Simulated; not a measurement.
CaH2: input and output

input.yaml

```yaml
crystal:
  lattice:
    - [5.959182, 0.0, 0.0]
    - [0.0, 3.576503, 0.0]
    - [0.0, 0.0, 6.765336]
  atoms:
    - { symbol: Ca, position: [0.2606, 0.25, 0.8906] }
    - { symbol: Ca, position: [0.2394, 0.75, 0.3906] }
    - { symbol: Ca, position: [0.7606, 0.25, 0.6094] }
    - { symbol: Ca, position: [0.7394, 0.75, 0.1094] }
    - { symbol: H, position: [0.63, 0.25, 0.96] }
    - { symbol: H, position: [0.87, 0.75, 0.46] }
    - { symbol: H, position: [0.13, 0.25, 0.54] }
    - { symbol: H, position: [0.37, 0.75, 0.04] }
    - { symbol: H, position: [0.98, 0.25, 0.16] }
    - { symbol: H, position: [0.52, 0.75, 0.66] }
    - { symbol: H, position: [0.48, 0.25, 0.34] }
    - { symbol: H, position: [0.02, 0.75, 0.84] }
  symmetry: { tolerance: 0.0003 }
kpoints:
  mp_grid: { grid: [5, 7, 4], shift: [0, 0, 0] }
  band_path:
    path:
      - [0.0, 0.0, 0.0]
      - [0.5, 0.0, 0.0]
      - [0.5, 0.5, 0.0]
      - [0.0, 0.5, 0.0]
      - [0.0, 0.0, 0.0]
      - [0.0, 0.0, 0.5]
      - [0.5, 0.0, 0.5]
      - [0.5, 0.5, 0.5]
      - [0.0, 0.5, 0.5]
      - [0.0, 0.0, 0.5]
      - [0.5, 0.0, 0.0]
    npoints: 6
magnetization:
  spin_polarized: false
scf:
  occupations: { method: fermi_dirac }
  lower_state_search: "off"
  max_iter: 200
hamiltonian:
  pseudopotentials: { kind: paw }
  xc: pbe
basis:
  ecutwfc: 420
  fft_grid_basis: typed
output:
  forces: true
  stress: true
  eigenvalues: true
  bader: true
  populations: true
  elf: true
  write_potential: true
  volumetric_format: npy
  dos:
    e_range: [-12, 8]
    de: 0.05
    projected: { site_lists: { Ca: [Ca], H: [H] } }
checkpoint:
  read: saved_state
```

The run starts from an earlier solution of this cell. 

Parts of the output:

```
SCF iter   1: F=—  Δρ=3.80e-4  dr2=2.16e-4
SCF iter   2: F=—  Δρ=1.72e-4  dr2=4.40e-5
SCF iter   3: F=—  Δρ=4.88e-5  dr2=2.63e-6
SCF iter   4: F=-7400.5264 eV  Δρ=5.58e-6  dr2=3.41e-8
Free energy (F): -7400.5264 eV
Harris-Foulkes:  -7400.5264 eV  (|F-HF|=7.69e-8)
Internal energy: -7400.5264 eV  (E = F + TS)
E sigma→0 (E₀):  -7400.5264 eV
Entropy (-TS):    0.0000 eV (-0.000 meV/atom)
Fermi energy:    5.8747 eV
--- Per-component energies (eV) ---
  E_band       = -610.2159
  E_kinetic    = 1225.2512
  E_local      = -3060.4580  (includes V_loc(G=0)·N_el)
  E_nonlocal   = 265.0936
  E_hartree    = 1002.9432
  E_xc         = -624.9114
  E_vxc        = -783.0236  (∫ρ·V_xc dr)
  E_paw        = -3437.2710  (= ΣΔE_a)
  E_vpaw       = -262.9550  (= ΣTr[D̂ρ^β])
  E_aug_tail   = -0.0096  (compensation charges beyond the density's cutoff)
  E_ewald      = -2771.1645
  E_smearing   =  0.0000  (= −TS)
--- Forces (eV/Å), atoms counted from 1 ---
  atom   1  Ca     0.0647     0.0000    -0.2282
  atom   2  Ca    -0.0647     0.0000    -0.2282
  atom   3  Ca     0.0647     0.0000     0.2282
  atom   4  Ca    -0.0647     0.0000     0.2282
  atom   5  H      0.1239     0.0000    -0.6832
  atom   6  H     -0.1239     0.0000    -0.6832
  atom   7  H      0.1239     0.0000     0.6832
  atom   8  H     -0.1239     0.0000     0.6832
  atom   9  H      0.5232     0.0000     0.1621
  atom  10  H     -0.5232     0.0000     0.1621
  atom  11  H      0.5232     0.0000    -0.1621
  atom  12  H     -0.5232     0.0000    -0.1621
--- Stress (GPa, compression-positive) ---
        0.5353       0.0000       0.0000
        0.0000       3.0436       0.0000
        0.0000       0.0000      -0.0780
  P = ⅓ Tr σ = 1.1670 GPa (11.670 kbar)
--- Löwdin populations: 12 sites ---
  site symbol       q [e]
     0     Ca      8.4502
     1     Ca      8.4502
     2     Ca      8.4502
     3     Ca      8.4502
     4      H      1.6699
     5      H      1.6699
     6      H      1.6699
     7      H      1.6699
     8      H      1.6458
     9      H      1.6458
    10      H      1.6458
    11      H      1.6458
  spilling = 0.0195 (of n_electrons = 48.0000)
--- Bader charges: 12 sites ---
  site symbol  charge [e]  shift [e]
     0     Ca      1.4203     0.0001
     1     Ca      1.4203     0.0001
     2     Ca      1.4203     0.0001
     3     Ca      1.4203     0.0001
     4      H     -0.7068     0.0000
     5      H     -0.7068     0.0000
     6      H     -0.7068     0.0000
     7      H     -0.7068     0.0000
     8      H     -0.7135     0.0001
     9      H     -0.7135     0.0001
    10      H     -0.7135     0.0001
    11      H     -0.7135     0.0001
```

Origin: a database entry at a rescaled volume.

Run time: the run behind this (12 atoms in its input) took 75 s (wall time) on one thread (processor not recorded). The program was a development build.
